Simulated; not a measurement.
## IrPt: the effect of functional

IrPt:

```xyz
2
Lattice="1.3924 0.8039 4.4997 -1.3924 0.8039 4.4997 0.0000 -1.6078 4.4997" Properties=species:S:1:pos:R:3 pbc="T T T"
Pt    0.0000    0.0000    6.7495
Ir    0.0000    0.0000    0.0000
```

The cell comes from a database or a generator and needn't be the stable form of this composition.

Alike in all runs:

```yaml
Program: an electronic-structure code
Task: band structure
Potentials_or_basis: all-electron LAPW, scalar-relativistic
Cutoff: 271 eV (chosen from the basis error)
Basis_error_allowed: 0.001 eV/atom
k_mesh: 11 × 11 × 11
Occupations: fermi-dirac, width 0.05 eV
Spin: no spin polarisation
```

```tsv
functional	pressure (GPa)
PBEsol	?
LDA	-17.0
r2SCAN	-7.6
```

Problem. What does the run with functional PBEsol give?

Solution. Pressure -11.8 GPa.

Timing: 3 timed runs behind this (inputs of 2 atoms) took 1.7 to 2 min of wall time each, on one thread of Arm Neoverse V1. The hosts were shared with other jobs. The program was a development build.
